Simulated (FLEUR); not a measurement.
# Ge (Fd-3m) in FLEUR: a series of runs, part 2 of 2

FLEUR MaX-R8.1 (later development tree). The steps go on from the part before.

### 6 Equation of state, PBE, 23.54 Å³/atom (volume scaled by 1.04)

Contents of inp.xml:

```xml
<?xml version="1.0" encoding="UTF-8" standalone="no"?>
<fleurInput fleurInputVersion="0.39">
   <comment>
      Ge                                                                                                  
   </comment>
   <calculationSetup>
      <cutoffs Kmax="4.5" Gmax="22.5" GmaxXC="22.5" numbands="0"/>
      <scfLoop itmax="60" minDistance="0.00001" maxIterBroyd="15" imix="Anderson" alpha="0.05" precondParam="0.0" spinf="2.0" sdNocoIR="T"/>
      <coreElectrons ctail="T" frcor="F" kcrel="0" coretail_lmax="0"/>
      <xcFunctional name="pbe" relativisticCorrections="F"/>
      <magnetism jspins="1"/>
      <soc l_soc="F" theta="0.0" phi="0.0" spav="F"/>
      <expertModes spex="0" secvar="F"/>
      <geometryOptimization l_f="F" forcealpha="1.0" forcemix="BFGS" epsdisp="0.00001" epsforce="0.00001"/>
      <ldaU l_linMix="F" mixParam="0.05" spinf="1.0"/>
   </calculationSetup>
   <cell>
      <bzIntegration valenceElectrons="44.0" mode="hist" fermiSmearingEnergy="0.00183747">
         <kPointListSelection listName="default-1"/>
         <!-- k-points included here -->
         <xi:include xmlns:xi="http://www.w3.org/2001/XInclude" href="kpts.xml"> </xi:include>
      </bzIntegration>
      <!-- symmetry operations included here -->
      <xi:include xmlns:xi="http://www.w3.org/2001/XInclude" href="sym.xml"> </xi:include>
      <bulkLattice scale="1.0131594038">
         <bravaisMatrix>
            <row-1>    0.0000000000000000     5.3458651311421859     5.3458651311421859</row-1>
            <row-2>    5.3458651311421859     0.0000000000000000     5.3458651311421859</row-2>
            <row-3>    5.3458651311421859     5.3458651311421859     0.0000000000000000</row-3>
         </bravaisMatrix>
      </bulkLattice>
   </cell>
   <atomSpecies>
      <species name="Germanium (Ge)" element="Ge" atomicNumber="32">
         <mtSphere radius="2.08" gridPoints="707" logIncrement="0.017"/>
         <atomicCutoffs lmax="8" lnonsphr="6"/>
         <electronConfig flipSpins="F">
            <coreConfig>(1s1/2) (2s1/2) (2p1/2) (2p3/2)</coreConfig>
            <valenceConfig>(3s1/2) (3p1/2) (3p3/2) (4s1/2) (3d3/2) (3d5/2) (4p1/2) (4p3/2)</valenceConfig>
            <stateOccupation state="(4p1/2)" spinUp="0.333333" spinDown="0.333333"/>
            <stateOccupation state="(4p3/2)" spinUp="0.666667" spinDown="0.666667"/>
         </electronConfig>
         <energyParameters s="4" p="4" d="3" f="4"/>
         <lo type="SCLO" l="0" n="3" eDeriv="0"/>
         <lo type="SCLO" l="1" n="3" eDeriv="0"/>
         <lo type="SCLO" l="1" n="3" eDeriv="1"/>
         <lo type="HELO" l="2" n="4" eDeriv="0"/>
         <lo type="HELO" l="2" n="4" eDeriv="1"/>
         <lo type="SCLO" l="3" n="4" eDeriv="2"/>
      </species>
   </atomSpecies>
   <atomGroups>
      <atomGroup species="Germanium (Ge)">
         <relPos label="                   1">-3.000/8.000 -3.000/8.000 -3.000/8.000</relPos>
         <relPos label="                   2">3.000/8.000 3.000/8.000 3.000/8.000</relPos>
         <force calculate="T" relaxXYZ="TTT"/>
      </atomGroup>
   </atomGroups>
   <output dos="F" band="F" slice="F">
      <checks vchk="F" cdinf="F"/>
      <bandDOS minEnergy="-.5*Htr" maxEnergy="0.5*Htr" sigma="0.015" storeEVData="T"/>
      <vacuumDOS vacdos="F" integ="F" star="F" nstars="0" locx1="0.0" locy1="0.0" locx2="0.0" locy2="0.0" nstm="0" tworkf="0.0"/>
      <unfoldingBand unfoldBand="F" supercellX="1" supercellY="1" supercellZ="1"/>
      <plotting iplot="0" polar="F">
         <plot TwoD="T" vec1="  1.0  0.0  0.0" vec2="  0.0  1.0  0.0" vec3="  0.0  0.0  1.0" zero="  0.0  0.0  0.0" file="plot"/>
      </plotting>
      <chargeDensitySlicing numkpt="0" minEigenval="0.0" maxEigenval="0.0" nnne="0" pallst="F"/>
      <specialOutput eonly="F"/>
      <moessbauerParams electricFieldGradient="T" isomerShift="T" coreHyperfine="T" valenceHyperfine="T"/>
      <magneticCircularDichroism mcd="F" energyLo="-10.0" energyUp="0.0"/>
   </output>
  <!-- We include the file relax.xml here to enable relaxations (see documentation) -->
  <xi:include xmlns:xi="http://www.w3.org/2001/XInclude" href="relax.xml"> <xi:fallback/> </xi:include>
</fleurInput>
```

Potentials or basis: all-electron, FLAPW.

Command:

```bash
$ inpgen -f crystal.txt -profile moderate
$ # inp.xml edited to the form shown
$ fleur_MPI
```

It took 39 s on 1 thread of Intel Xeon Platinum 8488C (Sapphire Rapids), shared host; peak memory 0.11 GiB.

The run converged. Its results:

```
Free energy                                           : -114237.9775 eV
Band gap on the k mesh                                : none (metal or under the smearing width)
Valence electrons inside the program's atomic spheres : Ge 19.75 (radii Ge 2.08 bohr)
```

### 7 Equation of state, PBE, 24.00 Å³/atom (volume scaled by 1.06)

Edit inp.xml of step 6 so:

```diff
@@ -24,3 +24,3 @@
       <xi:include xmlns:xi="http://www.w3.org/2001/XInclude" href="sym.xml"> </xi:include>
-      <bulkLattice scale="1.0131594038">
+      <bulkLattice scale="1.0196128224">
          <bravaisMatrix>
```

Command:

```bash
$ inpgen -f crystal.txt -profile moderate
$ # inp.xml edited to the form shown
$ fleur_MPI
```

Run time: 39 s. Hardware: 1 thread of Intel Xeon Platinum 8488C (Sapphire Rapids), shared host; peak memory 0.12 GiB.

It converged, with:

```
Free energy                                           : -114237.9797 eV
Band gap on the k mesh                                : none (metal or under the smearing width)
Valence electrons inside the program's atomic spheres : Ge 19.74 (radii Ge 2.08 bohr)
```

### 8 Equation of state, PBE

Potentials or basis: all-electron, FLAPW.

This step only gathers the single runs of the series.

Results:

| Property | Result |
| --- | --- |
| Equilibrium volume | 23.93 Å³/atom (rough: see the caveat) |
| Bulk modulus | 56 GPa (rough) |

Energy against volume, from the lowest point:
```
volume (Å³/atom)  energy (meV/atom)
          21.281              65.78
          21.733              43.29
          22.639              13.79
          23.545               1.08
          23.997               0.00
```

Caveat: the minimum lies near or beyond the end of the volumes run.

### 9 How close it comes

Step 2. A measured gap of Ge is 0.666 eV (indirect; 293 K; “Electronic and optical properties of SixGe1-x-ySny alloys lattice-matched to Ge”, 2021, arxiv:2109.02782); the calculated 0.00 eV misses it by -0.67 eV. 3 values of this kind are on record (0.666 to 0.807 eV); this one was drawn at random among those near their median. Spin-orbit coupling on Ge is left out. The value is that of PBE, without temperature or zero-point motion. Semilocal functionals fall short of measured gaps as a rule.
